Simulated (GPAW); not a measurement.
# Ti3AlN (Pm-3m) in GPAW: convergence with convergence criteria

Aim: find how far convergence criteria must go before the results for Ti3AlN settle, at PBE. This setting moves, with any that are tied to it; all else stays.

Everything below comes from runs of GPAW 26.7.0. Logs are shortened: lines on timing, memory, paths and dates and some standing lists are left out, and cuts for length are marked. The log counts tension as positive stress, the text compression.

### Step 1. The structure

It takes space group Pm-3m (No. 221, cubic). Conventional cell: a = 4.117 Å, b = 4.117 Å, c = 4.117 Å, α = 90.00°, β = 90.00°, γ = 90.00°. Ti (site symmetry 4/mmm) is surrounded by 2 N at 2.06 Å. Al (site symmetry m-3m) has 12 Ti at 2.91 Å as nearest neighbours. N (site symmetry m-3m) is surrounded by 6 Ti at 2.06 Å.

The cell comes from a database or a generator and needn't be the stable form of this composition.

### Step 2. With convergence criteria density=0.001 energy=0.01 eigenstates=0.0001

Input file run.py:

```python
from ase.dft.bandgap import bandgap
from ase.io import read, write
from ase.units import GPa
from gpaw import GPAW, PW

atoms = read('POSCAR')

calc = GPAW(mode=PW(800),
            xc='PBE',
            kpts={'size': (5, 5, 5), 'gamma': True},
            occupations={'name': 'fermi-dirac', 'width': 0.05},
            nbands=41,
            convergence={'density': 0.001, 'energy': 0.01, 'eigenstates': 0.0001},
            maxiter=100,
            txt='gpaw.txt')
atoms.calc = calc
energy = atoms.get_potential_energy()
forces = atoms.get_forces()
stress = atoms.get_stress()
calc.write('gs.gpw')
write('result.traj', atoms)
print(f'Energy: {energy:.6f} eV')
print('Forces (eV/A):')
print(forces.round(4))
print('Stress (GPa):', (stress / GPa).round(3))
print('Fermi level:', round(calc.get_fermi_level(), 4), 'eV')
print(f'Gap: {bandgap(calc)[0]:.4f} eV, direct: {bandgap(calc, direct=True)[0]:.4f} eV')
```

Input file POSCAR:

```
Ti3AlN
1.0
    4.1170085867      0.0000000000      0.0000000000
    0.0000000000      4.1170085867      0.0000000000
    0.0000000000      0.0000000000      4.1170085867
Ti Al N
3 1 1
Direct
    0.0000000000      0.5000000000      0.5000000000
    0.5000000000      0.5000000000      0.0000000000
    0.5000000000      0.0000000000      0.5000000000
    0.0000000000      0.0000000000      0.0000000000
    0.5000000000      0.5000000000      0.5000000000
```

Potentials or basis: GPAW PAW data sets (gpaw-data 1.2.1), pw.

Command:

```
$ OMP_NUM_THREADS=1 python run.py
```

gpaw.txt:

```text
__  _  _
 | _ |_)|_||  |
 |__||  | ||/\| - 26.7.0

Input parameters:
  mode=PW(ecut=800.0),
  convergence={'density': 0.001, 'energy': 0.01, 'eigenstates': 0.0001},
  kpts=MonkhorstPack(size=(5, 5, 5), gamma=True),
  maxiter=100,
  nbands=41,
  occupations=Occupations(name='fermi-dirac', width=0.05),
  xc=XC(name='PBE')

Diagonalizing LCAO Hamiltonian
Converting LCAO to pw mode
    .---------.
   /|         |
  / |         |
 *  |         |
 | Ti   N     |
 |  .-Ti------.
 | /    Ti   /
 |/         /
 Al--------*

Atoms  # Å, Bohr magnetons
|   | symbol |        x |        y |        z |    initial magnetic moments |
|---|--------|----------|----------|----------|-----------------------------|
| 0 |     Ti | 0.000000 | 2.058504 | 2.058504 | ( 0.0000,  0.0000,  0.0000) |
| 1 |     Ti | 2.058504 | 2.058504 | 0.000000 | ( 0.0000,  0.0000,  0.0000) |
| 2 |     Ti | 2.058504 | 0.000000 | 2.058504 | ( 0.0000,  0.0000,  0.0000) |
| 3 |     Al | 0.000000 | 0.000000 | 0.000000 | ( 0.0000,  0.0000,  0.0000) |
| 4 |      N | 2.058504 | 2.058504 | 2.058504 | ( 0.0000,  0.0000,  0.0000) |

Unit cell  # Å
| periodic |        x |        y |        z |  lengths |    angles |
|----------|----------|----------|----------|----------|-----------|
|      yes | 4.117009 | 0.000000 | 0.000000 | 4.117009 | 90.000000 |
|      yes | 0.000000 | 4.117009 | 0.000000 | 4.117009 | 90.000000 |
|      yes | 0.000000 | 0.000000 | 4.117009 | 4.117009 | 90.000000 |

Number of symmetries: 48
Symmetry operations  # r_c * U_cc + t_c -> r_c
|    | kind |            matrix            |
|----|------|------------------------------|
|  0 |  E   |  1, 0, 0,  0, 1, 0,  0, 0, 1 |
|  1 |  σ   |  1, 0, 0,  0, 1, 0,  0, 0,-1 |
|  2 |  σ   |  1, 0, 0,  0, 0, 1,  0, 1, 0 |
|  3 |  C4  |  1, 0, 0,  0, 0, 1,  0,-1, 0 |
|  4 |  C4  |  1, 0, 0,  0, 0,-1,  0, 1, 0 |
|  5 |  σ   |  1, 0, 0,  0, 0,-1,  0,-1, 0 |
|  6 |  σ   |  1, 0, 0,  0,-1, 0,  0, 0, 1 |
|  7 |  C2  |  1, 0, 0,  0,-1, 0,  0, 0,-1 |
|  8 |  σ   |  0, 1, 0,  1, 0, 0,  0, 0, 1 |
|  9 |  C2  |  0, 1, 0,  1, 0, 0,  0, 0,-1 |
| 10 |  C3  |  0, 1, 0,  0, 0, 1,  1, 0, 0 |
| 11 |  S6  |  0, 1, 0,  0, 0, 1, -1, 0, 0 |
| 12 |  S6  |  0, 1, 0,  0, 0,-1,  1, 0, 0 |
| 13 |  C3  |  0, 1, 0,  0, 0,-1, -1, 0, 0 |
| 14 |  C4  |  0, 1, 0, -1, 0, 0,  0, 0, 1 |
| 15 |  S4  |  0, 1, 0, -1, 0, 0,  0, 0,-1 |
| 16 |  C3  |  0, 0, 1,  1, 0, 0,  0, 1, 0 |
| 17 |  S6  |  0, 0, 1,  1, 0, 0,  0,-1, 0 |
| 18 |  σ   |  0, 0, 1,  0, 1, 0,  1, 0, 0 |
| 19 |  C4  |  0, 0, 1,  0, 1, 0, -1, 0, 0 |
| 20 |  C2  |  0, 0, 1,  0,-1, 0,  1, 0, 0 |
| 21 |  S4  |  0, 0, 1,  0,-1, 0, -1, 0, 0 |
| 22 |  S6  |  0, 0, 1, -1, 0, 0,  0, 1, 0 |
| 23 |  C3  |  0, 0, 1, -1, 0, 0,  0,-1, 0 |
| 24 |  S6  |  0, 0,-1,  1, 0, 0,  0, 1, 0 |
| 25 |  C3  |  0, 0,-1,  1, 0, 0,  0,-1, 0 |
| 26 |  C4  |  0, 0,-1,  0, 1, 0,  1, 0, 0 |
| 27 |  σ   |  0, 0,-1,  0, 1, 0, -1, 0, 0 |
| 28 |  S4  |  0, 0,-1,  0,-1, 0,  1, 0, 0 |
| 29 |  C2  |  0, 0,-1,  0,-1, 0, -1, 0, 0 |
| 30 |  C3  |  0, 0,-1, -1, 0, 0,  0, 1, 0 |
| 31 |  S6  |  0, 0,-1, -1, 0, 0,  0,-1, 0 |
| 32 |  C4  |  0,-1, 0,  1, 0, 0,  0, 0, 1 |
| 33 |  S4  |  0,-1, 0,  1, 0, 0,  0, 0,-1 |
| 34 |  S6  |  0,-1, 0,  0, 0, 1,  1, 0, 0 |
| 35 |  C3  |  0,-1, 0,  0, 0, 1, -1, 0, 0 |
| 36 |  C3  |  0,-1, 0,  0, 0,-1,  1, 0, 0 |
| 37 |  S6  |  0,-1, 0,  0, 0,-1, -1, 0, 0 |
| 38 |  σ   |  0,-1, 0, -1, 0, 0,  0, 0, 1 |
| 39 |  C2  |  0,-1, 0, -1, 0, 0,  0, 0,-1 |
| 40 |  σ   | -1, 0, 0,  0, 1, 0,  0, 0, 1 |
| 41 |  C2  | -1, 0, 0,  0, 1, 0,  0, 0,-1 |
| 42 |  C2  | -1, 0, 0,  0, 0, 1,  0, 1, 0 |
| 43 |  S4  | -1, 0, 0,  0, 0, 1,  0,-1, 0 |
| 44 |  S4  | -1, 0, 0,  0, 0,-1,  0, 1, 0 |
| 45 |  C2  | -1, 0, 0,  0, 0,-1,  0,-1, 0 |
| 46 |  C2  | -1, 0, 0,  0,-1, 0,  0, 0, 1 |
| 47 |  i   | -1, 0, 0,  0,-1, 0,  0, 0,-1 |

BZ-sampling:
  Number of BZ points: 125
  Number of IBZ points: 10

  Monkhorst-Pack size: [5, 5, 5]
  Monkhorst-Pack shift: [0, 0, 0]

K-points  # in reciprocal-cell coordinates
|   |                                coordinates |     weight |
|---|--------------------------------------------|------------|
| 0 | (  0.00000000,   0.00000000,   0.00000000) | 0.00800000 |
| 1 | (  0.20000000,   0.00000000,   0.00000000) | 0.04800000 |
| 2 | (  0.20000000,   0.20000000,   0.00000000) | 0.09600000 |
| 3 | (  0.20000000,   0.20000000,   0.20000000) | 0.06400000 |
| 4 | (  0.40000000,   0.00000000,   0.00000000) | 0.04800000 |
| 5 | (  0.40000000,   0.20000000,   0.00000000) | 0.19200000 |
| 6 | (  0.40000000,   0.20000000,   0.20000000) | 0.19200000 |
| 7 | (  0.40000000,   0.40000000,   0.00000000) | 0.09600000 |
| 8 | (  0.40000000,   0.40000000,   0.20000000) | 0.19200000 |
| 9 | (  0.40000000,   0.40000000,   0.40000000) | 0.06400000 |

Plane wave coefficients: 3695
Cutoff: 800.0 eV

Spin-components: 1 (collinear spins)
Bands:           41
Projectors:      28
Spin-degeneracy: 2
Datatype:        complex128

Parallelization:
  kpt:    1
  domain: 1
  band:   1

Density:
  Valence electrons: 44.0
  Components: 1
  Grid points: [27 27 27]
  Charge: 0.0  # |e|

Potential:
  Grid points: [27 27 27]

species:
  Ti:
    name:    Titanium
    Z:       22.0
    valence: 12
    core:    10
    charge:  0.0  # [|e|]
    compensation charges:
      type: gauss
      rc: 0.38  # [Å]
      lmax: 2
    cutoffs:
      filter: 2.23  # [Å]
      core: 1.02  # [Å]
    projectors
    | kind |    occ | energy [eV] | rcut [Å] |
    |------|--------|-------------|----------|
    |   3s |  2.000 |     -62.623 |    1.270 |
    |   4s |  2.000 |      -4.466 |    1.270 |
    |   3p |  6.000 |     -38.862 |    1.058 |
    |   4p |  0.000 |      -1.466 |    1.058 |
    |   3d |  2.000 |      -4.258 |    1.058 |
    |    d |        |      22.953 |    1.058 |

    Using partial waves for Ti as LCAO basis

  Al:
    name:    Aluminium
    Z:       13.0
    valence: 3
    core:    10
    charge:  0.0  # [|e|]
    compensation charges:
      type: gauss
      rc: 0.34  # [Å]
      lmax: 2
    cutoffs:
      filter: 1.91  # [Å]
      core: 2.36  # [Å]
    projectors
    | kind |    occ | energy [eV] | rcut [Å] |
    |------|--------|-------------|----------|
    |   3s |  2.000 |      -7.753 |    1.085 |
    |   3p |  1.000 |      -2.712 |    1.085 |
    |    s |        |      19.459 |    1.085 |
    |    p |        |      24.499 |    1.085 |
    |    d |        |       0.000 |    1.085 |

    Using partial waves for Al as LCAO basis

  N:
    name:    Nitrogen
    Z:       7.0
    valence: 5
    core:    2
    charge:  0.0  # [|e|]
    compensation charges:
      type: gauss
      rc: 0.18  # [Å]
      lmax: 2
    cutoffs:
      filter: 1.11  # [Å]
      core: 0.96  # [Å]
    projectors
    | kind |    occ | energy [eV] | rcut [Å] |
    |------|--------|-------------|----------|
    |   2s |  2.000 |     -18.583 |    0.603 |
    |   2p |  3.000 |      -7.089 |    0.529 |
    |    s |        |       8.629 |    0.603 |
    |    p |        |      20.123 |    0.529 |
    |    d |        |       0.000 |    0.577 |

    Using partial waves for N as LCAO basis

Reference energy: -77757.187614  # eV

eigensolver:
  PPCG
  Converge bands: occupied
  niter=2

density mixing:
  MSR1-Mixer
  Pratt-step length: 0.05
  Maximum mixing coefficient: 0.75
  Old densities: 10
  SVD Regularization: 0.005
  Good broyden scale: 1.0
  Trust region scale: 1.0
  Backstep threshold: 4.0
  History deletion threshold: 6.0
  Fourier metric: weight=20.0, sigma=0.015

occupation numbers:
  Fermi-Dirac:
    width: 0.0500  # eV

poisson solver:
  ecut: 6400.0  # eV

xc functional:
  name: PBE with 2 nearest neighbor stencil

convergence criteria:
- Maximum integral of absolute [dens]ity change: 0.001 electrons / valence electron
- Maximum [total energy] change in last 3 cyles: 0.01 eV / valence electron
- Maximum integral of absolute [eigenst]ate change: 0.0001 eV^2 / valence electron
maximum number of iterations: 100

SCF iterations
|iter     | |      energy | eigst |  dens |
|---------|-|-------------|-------|-------|
|iter:   1| |  -39.725165 | +0.26 |       |
|iter:   2| |  -38.874016 | -1.76 | -1.14 |
|iter:   3| |  -37.138871 | -0.75 | -1.19 |
|iter:   4| |  -36.969533 | -1.83 | -1.62 |
|iter:   5| |  -36.973193c| -2.89 | -1.94 |
|iter:   6| |  -36.979466c| -3.34 | -2.23 |
|iter:   7| |  -36.979108c| -4.11c| -2.92 |
|iter:   8| |  -36.979102c| -4.45c| -3.37c|

Converged in 8 steps
Energy contributions relative to reference atoms: (reference = -77757.187614)

Energy contributions:
  Kinetic:          39.102533
  Coulomb:         -37.427447
  Zero:              0.124741
  External:          0.000000
  Xc:              -38.762468
  Entropy:          -0.032921
  Spinorbit:         0.000000
  ----------------------------
  Free energy:     -36.995562
  Extrapolated:    -36.979102

dipole moment: (-20.129201, -20.129201, -20.129201)  # |e|*Ang

Fermi level: 9.256
Eigenvalues  # (at kpt = [0.000, 0.000, 0.000])
| band index |      eig [eV] | occ [0-2] |
|------------|---------------|-----------|
|          0 |       -47.768 |     2.000 |
|        ... |               |           |
|         14 |         5.468 |     2.000 |
|         15 |         5.468 |     2.000 |
|         16 |         5.468 |     2.000 |
|         17 |         7.211 |     2.000 |
|         18 |         7.211 |     2.000 |
|         19 |         7.502 |     2.000 |
[... 8 lines left out ...]
|         28 |        11.356 |     0.000 |
|         29 |        11.356 |     0.000 |
|        ... |               |           |
|         40 |        21.729 |     0.000 |

Gap: 0.113 eV
Transition (v -> c):
  (s=0, k=8, n=21, [0.40, 0.40, 0.20]) -> (s=0, k=7, n=22, [0.40, 0.40, 0.00])
Direct/indirect transitions are different
Direct gap: 0.133 eV
Transition at: (s=0, k=7, n=21, [0.40, 0.40, 0.00])

Forces  # eV/Ang
|        x |        y |        z |
|----------|----------|----------|
| -0.00000 | -0.00000 | -0.00000 |  # Ti   0
|  0.00000 |  0.00000 | -0.00000 |  # Ti   1
| -0.00000 | -0.00000 |  0.00000 |  # Ti   2
|  0.00000 |  0.00000 |  0.00000 |  # Al   3
| -0.00000 | -0.00000 | -0.00000 |  # N    4

Stress tensor  # eV/Ang^3
|         x |         y |         z |
|-----------|-----------|-----------|
| -0.008881 |  0.000000 |  0.000000 |
|  0.000000 | -0.008881 |  0.000000 |
|  0.000000 |  0.000000 | -0.008881 |

# Writing to gs.gpw (mode='')
```

Wall time 26 s (1 thread of Arm Neoverse V1, shared host); peak memory 0.21 GiB.

Results:

| Item | Value |
| --- | --- |
| Free energy | -36.9956 eV |
| Pressure | 1.4 GPa |
| Band gap on the k mesh | 0.11 eV, indirect (least direct gap 0.13 eV) |

### Step 3. With convergence criteria default

run.py, as its differences from that of step 2:

```diff
@@ -12,3 +12,2 @@
             nbands=41,
-            convergence={'density': 0.001, 'energy': 0.01, 'eigenstates': 0.0001},
             maxiter=100,
```

POSCAR is that of step 2.

Potentials or basis: GPAW PAW data sets (gpaw-data 1.2.1), pw.

Command:

```
$ OMP_NUM_THREADS=1 python run.py
```

Run time: 33 s. Hardware: 1 thread of Arm Neoverse V1, shared host; peak memory 0.21 GiB.

It converged, with:

```
Free energy            : -36.9956 eV
Pressure               : 1.4 GPa
Band gap on the k mesh : 0.11 eV, indirect (least direct gap 0.13 eV)
```

### Step 4. With convergence criteria density=1e-05 energy=1e-05

run.py, as its differences from that of step 3:

```diff
@@ -12,2 +12,3 @@
             nbands=41,
+            convergence={'density': 1e-05, 'energy': 1e-05},
             maxiter=100,
```

POSCAR is that of step 3.

Command:

```
$ OMP_NUM_THREADS=1 python run.py
```

Wall time 34 s (1 thread of Arm Neoverse V1, shared host); peak memory 0.22 GiB.

It converged, with:

- Free energy: -36.9956 eV
- Pressure: 1.4 GPa
- Band gap on the k mesh: 0.11 eV, indirect (least direct gap 0.13 eV)

### Step 5. With convergence criteria density=1e-05 forces=0.0001

run.py, as its differences from that of step 4:

```diff
@@ -12,3 +12,3 @@
             nbands=41,
-            convergence={'density': 1e-05, 'energy': 1e-05},
+            convergence={'density': 1e-05, 'forces': 0.0001},
             maxiter=100,
```

POSCAR is that of step 4.

Command:

```
$ OMP_NUM_THREADS=1 python run.py
```

It took 35 s on 1 thread of Arm Neoverse V1, shared host; peak memory 0.21 GiB.

It converged, with:

| Item | Value |
| --- | --- |
| Free energy | -36.9956 eV |
| Pressure | 1.4 GPa |
| Band gap on the k mesh | 0.11 eV, indirect (least direct gap 0.13 eV) |

### Step 6. With convergence criteria density=1e-06 energy=1e-06 eigenstates=1e-10

run.py, as its differences from that of step 5:

```diff
@@ -12,3 +12,3 @@
             nbands=41,
-            convergence={'density': 1e-05, 'forces': 0.0001},
+            convergence={'density': 1e-06, 'energy': 1e-06, 'eigenstates': 1e-10},
             maxiter=100,
```

POSCAR is that of step 5.

Potentials or basis: GPAW PAW data sets (gpaw-data 1.2.1), pw.

Command:

```
$ OMP_NUM_THREADS=1 python run.py
```

It took 38 s on 1 thread of Arm Neoverse V1, shared host; peak memory 0.21 GiB.

It converged, with:

* Free energy: -36.9956 eV
* Pressure: 1.4 GPa
* Band gap on the k mesh: 0.11 eV, indirect (least direct gap 0.13 eV)

### Step 7. Result

```tsv
convergence criteria	energy less the tightest run, at zero smearing (meV/atom)	SCF cycles	CPU time (s)	peak memory (GiB)
density=0.001 energy=0.01 eigenstates=0.0001	0.00	8	26	0.21
default	0.00	10	33	0.21
density=1e-05 energy=1e-05	0.00	11	34	0.22
density=1e-05 forces=0.0001	0.00	12	35	0.21
density=1e-06 energy=1e-06 eigenstates=1e-10	0.00	12	38	0.21
```

Against the tightest run, the energy stays within 1 meV/atom from density=0.001 energy=0.01 eigenstates=0.0001 on. The tightest run that finished is the yardstick and may itself not be fully converged.

Caveats: an odd mesh through Γ misses points on the zone boundary, where band edges often lie.
